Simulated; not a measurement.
**PH₆NO₄: field gradients at two levels of theory**

Cell: a Materials Project structure (computed, not necessarily an observed phase).

Space group Fdd2 (No. 43); a = 10.8788, b = 11.4054, c = 7.1328 Å.

```
site  Wyckoff  site symmetry       x       y       z
  H1      16b              1  0.4612  0.3267  0.3591
  H5      16b              1  0.4298  0.4772  0.8595
  H6      16b              1  0.7755  0.3193  0.4352
   P       8a            ..2  0.5000  0.5000  0.2270
   N       8a            ..2  0.5000  0.5000  0.7679
 O17      16b              1  0.5274  0.3914  0.3618
 O18      16b              1  0.3660  0.7254  0.8619
```

One atom of each set is listed; the run and its k-mesh use a cell of 24 atoms with edges of 6.73, 6.50, 7.88 Å.

First run. Level of theory: DFT, PBE, plane waves and PAW, scalar-relativistic, 420 eV cutoff, Γ-centred 5×5×5 k-points, Fermi–Dirac smearing 0.02 eV.

| site | V_zz (10²¹ V/m²) | η |
| --- | --- | --- |
| H1 | 2.07 | 0.11 |
| H5 | 2.75 | 0.04 |
| H6 | 3.28 | 0.02 |
| P | -3.21 | 0.55 |
| N | -0.94 | 0.79 |
| O17 | 11.36 | 0.77 |
| O18 | 8.63 | 0.23 |

Second run. The same atoms and settings, except that the functional is r2SCAN and the cutoff is 500 eV.

(1) Given the first result, estimate the second.

## Answers

(1) 

```tsv
site	V_zz	η	change of V_zz
H1	1.95	0.12	-0.12
H5	2.68	0.04	-0.07
H6	3.21	0.02	-0.07
P	-3.38	0.55	-0.17
N	-0.93	0.81	+0.01
O17	11.56	0.78	+0.20
O18	8.81	0.21	+0.18
```

The largest change of V_zz is on O17, from 11.36 to 11.56. In per cent, |V_zz| changes by -5 to -2 on H, +5 on P, -2 on N, +2 on O (all sites that start above 0.5).

The lattice is static: at room temperature ammonium may turn and average the couplings of its hydrogen.
For the second run: The largest force is 0.6 eV/Å, so the atoms aren't at the calculated equilibrium and relaxing them would move these values.

Time and hardware: of two timed runs behind this (inputs of 24 atoms), the shorter took 67 s of wall time and the longer 2.2 min, on one thread of Arm Neoverse V1. Launch command: `dft run input.yaml --threads 1 --pin off --max-ram 2560MiB --backend cpu --events-out ev --progress --plain --runs-dir out`. The hosts were shared with other jobs. The program was a development build.
